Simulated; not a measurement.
## A run on Mo$_{2}$N that went wrong

The input below was meant for crystalline Mo$_{2}$N, with PBE, plane waves and PAW.

```yaml
crystal:
  lattice:
    - [-2.1, 2.1, 4.0]
    - [2.1, -2.1, 4.0]
    - [2.1, 2.1, -4.0]
  atoms:
    - { symbol: Mo, position: [0.258, 0.258, 0.0] }
    - { symbol: Mo, position: [0.008, 0.508, 0.5] }
    - { symbol: Mo, position: [0.492, 0.992, 0.5] }
    - { symbol: Mo, position: [0.742, 0.742, 0.0] }
    - { symbol: "N", position: [0.0, 0.0, 0.0] }
    - { symbol: "N", position: [0.75, 0.25, 0.5] }
basis:
  ecutwfc: 420
kpoints:
  mp_grid: { grid: [12, 12, 12] }
hamiltonian:
  xc: pbe
scf:
  occupations: { method: gaussian, width: 0.1 }
  max_iter: 2
output:
  forces: true
  stress: true
  eigenvalues: true
```

Command:

```bash
dft run input.yaml --threads 1 --pin off --max-ram 2560MiB --backend cpu --events-out ev --progress --plain --runs-dir out
```

Output, shortened (HF is the Harris–Foulkes energy, dr2 the density residual in eV):

```text
Pseudopotential: Mo, paw, valence charge 14, recommended cutoff 420 eV (normal)
Pseudopotential: N, paw, valence charge 5, recommended cutoff 420 eV (normal)
Crystal: 6 atoms, lattice volume = 70.560 Å³
Basis set: ecut = 420 eV, 1345 PW (Γ), exchange–correlation on 72×72×72 points (8 copies of the dense FFT grid, shifted against one another)
Bands: 40, of which v1, the nominal top of the filled ones, is band 33 counted from 1 (32 counted from 0)
Symmetry: 16 space group operations
Space group: I41/amd (ITA 141), of the structure as read, at distance tolerance 4.1e-5 Å
k-points: 163 of 1728
Initial density: superposition of atomic densities, corrected by the library's trained network
SCF iter   1: HF=-20593.637245 eV  Δρ=5.18e-3  dr2=1.03e-2
SCF iter   2: HF=-20593.638352 eV  Δρ=2.75e-3  dr2=2.46e-3
Error: did not converge after 2 iterations: dr2 = 2.46e-3 (threshold 1.00e-7), under the density mixer `msr1`, which `scf.mixing.algorithm: auto` chose by the deck's other keys (type `scf.mixing.algorithm: msr1` to keep it); raise `scf.max_iter`, which need not help a stalled SCF …
```

Question: Which fault does the input hold?
A. A Hubbard U on a shell that the atom lacks
B. Too few SCF iterations allowed
C. Starting moments without spin polarisation
D. An atom left out of the cell, with fixed occupations
E. A Hubbard U on a species that isn't in the cell

Answer: B. The limit came before the density residual met its threshold. The cure is a higher or no limit.

Fix:

```diff
 scf:
-  max_iter: 2
```

With the mended input the run converges and gives a pressure of 10.62 GPa, a largest force of 0.397 eV/Å, no gap.

The mended run took 37 s on 1 thread of Arm Neoverse V2, on a shared host, peak memory 0.55 GiB.